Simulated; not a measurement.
## CaGaSi: enthalpy against pressure

CaGaSi, P-6m2, a = 4.149 Å, c = 4.365 Å. The structure is a Materials Project entry; whether it is the stable form wasn't checked. The program: PBE, PAW, 420 eV, Γ-centred 12×12×10 mesh on 3 atoms, Gaussian smearing 0.10 eV; no spin polarisation. Cell and atoms are relaxed at each pressure, and no other structure is tried, so the rows at high pressure may lie past a change of phase. y is the enthalpy over the state at zero pressure; there V0 = 21.693 Å³/atom. The pressures are the targets, met within 0.02 GPa.

| P (GPa) | y (eV/atom) |
| --- | --- |
| -1.0 | -0.1367 |
| 0.0 | 0.0000 |
| 1.0 | 0.1342 |
| 4.0 | 0.5237 |
| 12.0 | 1.4880 |
| 25.0 | 2.8988 |
| 50.0 | ? |
| 90.0 | 8.2829 |

Task: Fit y = c1 P + c2 P² + c3 P³ to the other rows, say what c1 and c2 mean, and predict the missing value.

Result: Least squares on the rows shown. y = 0.13301 P − 0.00077148 P² + 3.5125×10⁻⁶ P³. Since dH/dP = V, c1 is V0: 0.13301 eV/GPa × 160.2 = 21.308 Å³ against 21.693; c2 = −V0/(2B0) gives B0 = 86 GPa, where a Birch–Murnaghan fit to the volumes of the same runs (not shown) gives 55 GPa: a cubic over this range folds the higher terms into c2. Above P = −c2/(3 c3) = 73 GPa the cubic's slope, the volume, would rise with pressure, so the form fails there. At P = 50.0 the fit asked for gives 5.1609 eV/atom. The run gave 5.1436 eV/atom, so the fit is 0.0173 eV/atom too high, 0.21 % of the span of the series, against an rms of 0.0025 eV/atom on the fitted rows. With a term in P⁴ added, a fit to the same known rows predicts 5.3743 eV/atom, further off still.

The mesh isn't the same in all rows (12×12×10, 12×12×12, 12×12×16).

Timing: 8 of the runs behind this (inputs of 3 atoms) took 34 s to 2.3 min of wall time each (median 56 s), on one thread of Arm Neoverse V2 (where recorded). Of these: PBE cell relaxation, 49 s. Some hosts were shared, and the program was a development build.
